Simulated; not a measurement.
Write a Python script for the DFT code, driven from Python that makes a single point of CdAu, space group Pmma. Settings: RPBE, PAW, cutoff 420 eV, 6×9×6 k-points, Fermi-Dirac smearing of 0.15 eV.

Input file `cdau.cif`:
```cif
data_CdAu
_cell_length_a 4.764500
_cell_length_b 3.154000
_cell_length_c 4.864400
_cell_angle_alpha 90.00000
_cell_angle_beta 90.00000
_cell_angle_gamma 90.00000
_symmetry_space_group_name_H-M 'P 1'
_symmetry_Int_Tables_number 1
loop_
_symmetry_equiv_pos_as_xyz
'x, y, z'
loop_
_atom_site_label
_atom_site_type_symbol
_atom_site_fract_x
_atom_site_fract_y
_atom_site_fract_z
Cd1 Cd    0.250000    0.000000    0.312000
Cd2 Cd    0.750000    0.000000    0.688000
Au3 Au    0.250000    0.500000    0.812000
Au4 Au    0.750000    0.500000    0.188000
```

`cdau.py`:
```python
"""SCF run for CdAu."""

from collections import Counter

import dft as az
from ase.io import read

atoms = read("cdau.cif")
structure = az.Crystal.from_ase(atoms)

# settings of the run
job = structure.calculation()
job = job.accuracy("low").functional("rpbe")
job = job.occupations(az.OccupationsMethod.FERMI_DIRAC, width=0.15)
job = job.kpoints(6, 9, 6, center="gamma")
job = job.basis(420).compute(band_table=True)
result = job.run()
report = result.report

for key in ("converged", "n_iterations", "n_electrons", "n_kpoints", "n_pw", "n_symmetry_ops", "free_energy_ev", "fermi_energy_ev"):
    print(f"{key:18s} {report[key]}")

terms = report["components"]
print({name: round(terms[name], 3) for name in ("e_kinetic", "e_hartree", "e_xc", "e_local", "e_nonlocal")})

edges = report.get("band_edges_ev")
if edges:
    print(f"band edges on the mesh: {edges[0]:.3f} and {edges[1]:.3f} eV, gap {edges[1] - edges[0]:.3f} eV")
else:
    print("no band edges reported; Fermi level", round(report["fermi_energy_ev"], 3), "eV")

told = Counter((n["data"]["severity"], n["data"]["kind"]) for n in result.notices if n["event"] == "notice")
for (severity, kind), count in sorted(told.items()):
    print(f"{severity:8s} {kind} x{count}")
```

```console
$ python cdau.py
converged          True
n_iterations       7
n_electrons        78.0
n_kpoints          80
n_pw               1437
n_symmetry_ops     8
free_energy_ev     -42852.868666203474
fermi_energy_ev    18.68368065988908
{'e_kinetic': 2221.985, 'e_hartree': 4072.287, 'e_xc': -813.441, 'e_local': -8911.053, 'e_nonlocal': 208.455}
no band edges reported; Fermi level 18.684 eV
audit    band_cg_iterations x1
audit    preconditioner_resolved x1
```

Reading the output:
- The settings weren't tested for convergence.
- The energy terms are those on the plane-wave grid, with the one-centre PAW part apart; the terms shown are only some of the summands, so they needn't add up to F.
- The mesh is modest for a metal, so energies can be off by several to tens of meV an atom and pressures by half a GPa or more; differences at equal mesh fare better.
- Only differences from the Fermi energy are physical; the zero of the scale is a convention.
- A Fermi-Dirac width this large means warm electrons, whose thermal share enters the free energy.
- The structure is a deposited one; some such entries were measured under pressure or heat, so a shift against it needn't be the functional's error alone.
- Gaps and levels are Kohn-Sham values on a finite set of k-points, without spin-orbit coupling.

(Lines on the test bed's own set-up are left out of the output.)

Timing: of two timed runs behind this (inputs of 4 atoms), the shorter took 10 s of wall time and the longer 12 s, on one thread (processor not recorded). The program was a development build.
